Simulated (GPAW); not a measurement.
# HfN (Fm-3m) in GPAW: further runs

One crystal, HfN, is run at these levels: PBEsol; tasks: single point.

All numbers are computed with GPAW 26.7.0; they aren't measurements. Logs are shortened: lines on timing, memory, paths and dates and some standing lists are left out, and cuts for length are marked. The log counts tension as positive stress, the text compression.

## (1) The structure

Symmetry: Fm-3m, No. 225, cubic system. Conventional cell: a = 4.512 Å, b = 4.512 Å, c = 4.512 Å, α = 90.00°, β = 90.00°, γ = 90.00°. Hf (site symmetry m-3m) has 6 N at 2.26 Å as nearest neighbours. N (site symmetry m-3m) is surrounded by 6 Hf at 2.26 Å.

## (2) Single point, PBEsol, 11.48 Å³/atom

The input, run.py:

```python
from ase import Atoms
from ase.dft.bandgap import bandgap
from ase.io import write
from ase.units import GPa
from gpaw import GPAW, PW, setup_paths

setup_paths.insert(0, '.')

atoms = Atoms(['Hf', 'N'],
              cell=[[-0.04512, 2.256, 2.256],
                    [2.256, -0.04512, 2.256],
                    [2.21088, 2.21088, 0.0]],
              scaled_positions=[[0.0, 0.0, 0.0],
                                [0.5, 0.5, 0.5]],
              pbc=True)

calc = GPAW(mode=PW(800),
            xc='PBEsol',
            kpts={'size': (10, 10, 10), 'gamma': True},
            occupations={'name': 'fermi-dirac', 'width': 0.05},
            nbands=19,
            convergence={'density': 1e-05, 'energy': 1e-05},
            maxiter=150,
            txt='gpaw.txt')
atoms.calc = calc
energy = atoms.get_potential_energy()
forces = atoms.get_forces()
stress = atoms.get_stress()
calc.write('gs.gpw')
write('result.traj', atoms)
print(f'Energy: {energy:.6f} eV')
print('Forces (eV/A):')
print(forces.round(4))
print('Stress (GPa):', (stress / GPa).round(3))
print('Fermi level:', round(calc.get_fermi_level(), 4), 'eV')
print(f'Gap: {bandgap(calc)[0]:.4f} eV, direct: {bandgap(calc, direct=True)[0]:.4f} eV')
```

Potentials or basis: PAW data sets generated in the run's folder for this functional, pw.

On the command line:

```bash
$ gpaw-setup -f PBEsol Hf N
$ OMP_NUM_THREADS=1 python run.py
```

gpaw.txt:

```text
__  _  _
 | _ |_)|_||  |
 |__||  | ||/\| - 26.7.0

Input parameters:
  mode=PW(ecut=800.0),
  convergence={'density': 1e-05, 'energy': 1e-05},
  kpts=MonkhorstPack(size=(10, 10, 10), gamma=True),
  maxiter=150,
  nbands=19,
  occupations=Occupations(name='fermi-dirac', width=0.05),
  xc=XC(name='PBEsol')

Diagonalizing LCAO Hamiltonian
Converting LCAO to pw mode

              N

       Hf

Atoms  # Å, Bohr magnetons
|   | symbol |        x |        y |        z |    initial magnetic moments |
|---|--------|----------|----------|----------|-----------------------------|
| 0 |     Hf | 0.000000 | 0.000000 | 0.000000 | ( 0.0000,  0.0000,  0.0000) |
| 1 |      N | 2.210880 | 2.210880 | 2.256000 | ( 0.0000,  0.0000,  0.0000) |

Unit cell  # Å
| periodic |         x |         y |        z |  lengths |    angles |
|----------|-----------|-----------|----------|----------|-----------|
|      yes | -0.045120 |  2.256000 | 2.256000 | 3.190785 | 60.662639 |
|      yes |  2.256000 | -0.045120 | 2.256000 | 3.190785 | 60.662639 |
|      yes |  2.210880 |  2.210880 | 0.000000 | 3.126656 | 61.320866 |

Number of symmetries: 8
Symmetry operations  # r_c * U_cc + t_c -> r_c
|   | kind |            matrix            |
|---|------|------------------------------|
| 0 |  E   |  1, 0, 0,  0, 1, 0,  0, 0, 1 |
| 1 |  σ   |  1, 0,-1,  0, 1,-1,  0, 0,-1 |
| 2 |  σ   |  0, 1, 0,  1, 0, 0,  0, 0, 1 |
| 3 |  C2  |  0, 1,-1,  1, 0,-1,  0, 0,-1 |
| 4 |  σ   |  0,-1, 1, -1, 0, 1,  0, 0, 1 |
| 5 |  C2  |  0,-1, 0, -1, 0, 0,  0, 0,-1 |
| 6 |  C2  | -1, 0, 1,  0,-1, 1,  0, 0, 1 |
| 7 |  i   | -1, 0, 0,  0,-1, 0,  0, 0,-1 |

BZ-sampling:
  Number of BZ points: 1000
  Number of IBZ points: 171

  Monkhorst-Pack size: [10, 10, 10]
  Monkhorst-Pack shift: [0.05, 0.05, 0.05]

K-points  # in reciprocal-cell coordinates
|     |                                coordinates |     weight |
|-----|--------------------------------------------|------------|
|   0 | (  0.00000000,   0.00000000,   0.00000000) | 0.00100000 |
|   1 | (  0.10000000,  -0.10000000,   0.00000000) | 0.00200000 |
|   2 | (  0.10000000,   0.00000000,   0.00000000) | 0.00400000 |
|   3 | (  0.10000000,   0.00000000,   0.10000000) | 0.00400000 |
|   4 | (  0.10000000,   0.10000000,   0.00000000) | 0.00200000 |
|   5 | (  0.10000000,   0.10000000,   0.10000000) | 0.00400000 |
|   6 | (  0.10000000,   0.10000000,   0.20000000) | 0.00200000 |
|   7 | (  0.20000000,  -0.20000000,   0.00000000) | 0.00200000 |
|   8 | (  0.20000000,  -0.10000000,   0.00000000) | 0.00400000 |
|   9 | (  0.20000000,  -0.10000000,   0.10000000) | 0.00400000 |
| ... |                                            |            |
| 170 | (  0.50000000,   0.50000000,   0.50000000) | 0.00200000 |

Plane wave coefficients: 1207
Cutoff: 800.0 eV

Spin-components: 1 (collinear spins)
Bands:           19
Projectors:      11
Spin-degeneracy: 2
Datatype:        complex128

Parallelization:
  kpt:    1
  domain: 1
  band:   1

Density:
  Valence electrons: 17.0
  Components: 1
  Grid points: [21 21 21]
  Charge: 0.0  # |e|

Potential:
  Grid points: [21 21 21]

species:
  Hf:
    name:    Hafnium
    Z:       72.0
    valence: 12
    core:    60
    charge:  0.0  # [|e|]
    compensation charges:
      type: gauss
      rc: 0.41  # [Å]
      lmax: 2
    cutoffs:
      filter: 2.36  # [Å]
      core: 4.02  # [Å]
    projectors
    | kind |    occ | energy [eV] | rcut [Å] |
    |------|--------|-------------|----------|
    |   5s |  2.000 |     -66.855 |    1.397 |
    |   6s |  2.000 |      -5.120 |    1.397 |
    |   5p |  6.000 |     -35.615 |    1.307 |
    |   6p |  0.000 |      -1.375 |    1.307 |
    |   5d |  2.000 |      -2.724 |    1.334 |
    |    d |        |      24.487 |    1.334 |

    Using partial waves for Hf as LCAO basis

  N:
    name:    Nitrogen
    Z:       7.0
    valence: 5
    core:    2
    charge:  0.0  # [|e|]
    compensation charges:
      type: gauss
      rc: 0.18  # [Å]
      lmax: 2
    cutoffs:
      filter: 1.11  # [Å]
      core: 0.96  # [Å]
    projectors
    | kind |    occ | energy [eV] | rcut [Å] |
    |------|--------|-------------|----------|
    |   2s |  2.000 |     -18.455 |    0.603 |
    |   2p |  3.000 |      -7.035 |    0.529 |
    |    s |        |       8.756 |    0.603 |
    |    p |        |      20.177 |    0.529 |
    |    d |        |       0.000 |    0.577 |

    Using partial waves for N as LCAO basis

Reference energy: -411238.345407  # eV

eigensolver:
  PPCG
  Converge bands: occupied
  niter=2

density mixing:
  MSR1-Mixer
  Pratt-step length: 0.05
  Maximum mixing coefficient: 0.75
  Old densities: 10
  SVD Regularization: 0.005
  Good broyden scale: 1.0
  Trust region scale: 1.0
  Backstep threshold: 4.0
  History deletion threshold: 6.0
  Fourier metric: weight=20.0, sigma=0.015

occupation numbers:
  Fermi-Dirac:
    width: 0.0500  # eV

poisson solver:
  ecut: 6400.0  # eV

xc functional:
  name: PBEsol with 2 nearest neighbor stencil

convergence criteria:
- Maximum integral of absolute [dens]ity change: 1e-05 electrons / valence electron
- Maximum [total energy] change in last 3 cyles: 1e-05 eV / valence electron
- Maximum integral of absolute [eigenst]ate change: 4e-08 eV^2 / valence electron
maximum number of iterations: 150

SCF iterations
|iter     | |      energy | eigst |  dens |
|---------|-|-------------|-------|-------|
|iter:   1| |  -22.178943 | +0.04 |       |
|iter:   2| |  -21.669677 | -2.43 | -0.92 |
|iter:   3| |  -20.490198 | -1.54 | -0.98 |
|iter:   4| |  -20.494193 | -3.09 | -1.63 |
|iter:   5| |  -20.500677 | -3.33 | -1.85 |
|iter:   6| |  -20.500565 | -5.23 | -2.94 |
|iter:   7| |  -20.500573c| -6.61 | -3.56 |
|iter:   8| |  -20.500574c| -7.67c| -4.12 |
|iter:   9| |  -20.500574c| -8.74c| -5.17c|

Converged in 9 steps
Energy contributions relative to reference atoms: (reference = -411238.345407)

Energy contributions:
  Kinetic:          20.431990
  Coulomb:         -20.625083
  Zero:             -0.270259
  External:          0.000000
  Xc:              -20.034248
  Entropy:          -0.005947
  Spinorbit:         0.000000
  ----------------------------
  Free energy:     -20.503548
  Extrapolated:    -20.500574

dipole moment: (-16.017207, -16.017207, -16.344089)  # |e|*Ang

Fermi level: 13.815
Eigenvalues  # (at kpt = [0.000, 0.000, 0.000])
| band index |      eig [eV] | occ [0-2] |
|------------|---------------|-----------|
|          0 |       -48.713 |     2.000 |
|        ... |               |           |
|          3 |       -17.283 |     2.000 |
|          4 |        -3.653 |     2.000 |
|          5 |        10.717 |     2.000 |
|          6 |        10.809 |     2.000 |
|          7 |        10.932 |     2.000 |
|          8 |        13.095 |     2.000 |
[... 8 lines left out ...]
|         17 |        38.552 |     0.000 |
|         18 |        39.430 |     0.000 |

No gap
No difference between direct/indirect transitions

Forces  # eV/Ang
|        x |       y |       z |
|----------|---------|---------|
|  0.00000 | 0.00000 | 0.00000 |  # Hf   0
| -0.00000 | 0.00000 | 0.00000 |  # N    1

Stress tensor  # eV/Ang^3
|         x |         y |         z |
|-----------|-----------|-----------|
|  0.009079 | -0.029210 |  0.000000 |
| -0.029210 |  0.009079 | -0.000000 |
|  0.000000 | -0.000000 |  0.009551 |

# Writing to gs.gpw (mode='')
```

Wall time 84 s (1 thread of Intel Xeon Platinum 8488C (Sapphire Rapids), shared host); peak memory 0.24 GiB.

What came out:

* Free energy: -20.5035 eV
* Pressure: -1.5 GPa
* Band gap on the k mesh: none (metal or under the smearing width)

Caveat: the density grid can change from cell to cell, which puts small steps into energies and stress.

## (3) Single point, PBEsol, 11.48 Å³/atom

Edit run.py of step 2 so:

```diff
@@ -9,5 +9,5 @@
 atoms = Atoms(['Hf', 'N'],
-              cell=[[-0.04512, 2.256, 2.256],
-                    [2.256, -0.04512, 2.256],
-                    [2.21088, 2.21088, 0.0]],
+              cell=[[-0.02256, 2.256, 2.256],
+                    [2.256, -0.02256, 2.256],
+                    [2.23344, 2.23344, 0.0]],
               scaled_positions=[[0.0, 0.0, 0.0],
```

Potentials or basis: PAW data sets generated in the run's folder for this functional, pw.

On the command line:

```bash
$ gpaw-setup -f PBEsol Hf N
$ OMP_NUM_THREADS=1 python run.py
```

Wall time 74 s (1 thread of Intel Xeon Platinum 8488C (Sapphire Rapids), shared host); peak memory 0.24 GiB.

Results (log left out):

```yaml
Free_energy: -20.5133 eV
Pressure: -1.6 GPa
Band_gap_on_the_k_mesh: none (metal or under the smearing width)
```

Caveat: the density grid can change from cell to cell, which puts small steps into energies and stress.
